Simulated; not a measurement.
Input of a run:

input.yaml

```yaml
crystal:
  lattice:
    - [5.1487, 0.0, 0.0]
    - [0.0, 5.2023, 0.0]
    - [-0.8477618041, 0.0, 5.2551587544]
  atoms:
    - { symbol: Zr, position: [0.2762, 0.4603, 0.709] }
    - { symbol: Zr, position: [0.7238, 0.9603, 0.791] }
    - { symbol: Zr, position: [0.7238, 0.5397, 0.291] }
    - { symbol: Zr, position: [0.2762, 0.0397, 0.209] }
    - { symbol: O, position: [0.0694, 0.1685, 0.8463] }
    - { symbol: O, position: [0.9306, 0.6685, 0.6537] }
    - { symbol: O, position: [0.9306, 0.8315, 0.1537] }
    - { symbol: O, position: [0.0694, 0.3315, 0.3463] }
    - { symbol: O, position: [0.449, 0.7441, 0.9792] }
    - { symbol: O, position: [0.551, 0.2441, 0.5208] }
    - { symbol: O, position: [0.551, 0.2559, 0.0208] }
    - { symbol: O, position: [0.449, 0.7559, 0.4792] }
hamiltonian:
  xc: rpbe
  pseudopotentials: { kind: paw }
  dispersion: d3bj
kpoints:
  mp_grid: { grid: [5, 5, 5] }
scf:
  occupations: { method: fermi_dirac, width: 0.05 }
output:
  forces: true
  stress: true
relax:
  f_tol: 0.01
  max_steps: 40
  cell: { stress_tol: 0.05 }
```

Potentials or basis: built-in PAW.

Launch:

```console
$ dft run input.yaml --threads 2 --pin off --max-ram 5120MiB --backend cpu --events-out ev --progress --plain --runs-dir out
```

What does it give for the relaxed cell?

a = 4.952 Å, b = 5.200 Å, c = 4.721 Å, α = 90.00°, β = 90.45°, γ = 90.00°.

Predict the band gap on the k mesh.

3.58 eV.

The path:
| step | energy change (eV) | largest force (eV/Å) | volume (Å³) |
| --- | --- | --- | --- |
| 1 | 0.0000 | 0.3620 | 140.76 |
| 2 | -0.3292 | 0.3941 | 131.37 |
| 3 | -0.3847 | 0.2019 | 132.73 |
| 4 | -0.5355 | 0.3591 | 133.02 |
| 5 | -0.6824 | 0.4370 | 129.69 |
| 6 | -0.7464 | 0.4398 | 122.39 |
| 7 | -0.8460 | 0.2298 | 124.12 |
| 8 | -0.8635 | 0.0985 | 123.33 |
| 9 | -0.8650 | 0.0072 | 123.15 |
| 10 | -0.8656 | 0.0016 | 123.03 |
| 11 | -0.8407 | 0.0026 | 123.03 |
| 12 | -0.8467 | 0.0033 | 122.21 |
| 13 | -0.8478 | 0.0112 | 121.97 |
| 14 | -0.8482 | 0.0123 | 121.88 |
| 15 | -0.8480 | 0.0019 | 121.94 |
| 16 | -0.8453 | 0.0023 | 121.94 |
| 17 | -0.8468 | 0.0038 | 121.73 |
| 18 | -0.8473 | 0.0117 | 121.60 |
| 19 | -0.8472 | 0.0104 | 121.64 |
| 20 | -0.8464 | 0.0103 | 121.64 |
| 21 | -0.8467 | 0.0011 | 121.58 |
| 22 | -0.8468 | 0.0137 | 121.58 |
| 23 | -0.8469 | 0.0003 | 121.56 |
| 24 | -0.8464 | 0.0002 | 121.56 |

Caveat: odd divisions of the mesh miss points on the zone boundary, where band edges often lie, so the gap on the mesh can be too wide; the plane-wave basis is chosen anew once the cell has moved, so the energies of steps on either side of that aren't comparable; the volume moved by -14 % from the deposited cell, more than functionals usually miss; the PAW data sets come from PBE, with cores solved anew for the run's functional, which leaves a small shift of forces and pressure. RPBE gaps usually lie below the measured ones, often by a third to a half.

The RPBE+D3(BJ) cell relaxation behind this (12 atoms in its input) took 3.2 min (wall time) on 2 threads of Arm Neoverse V2, with a peak memory of 0.57 GiB. The host was shared, so the time is rough. The program was a development build.
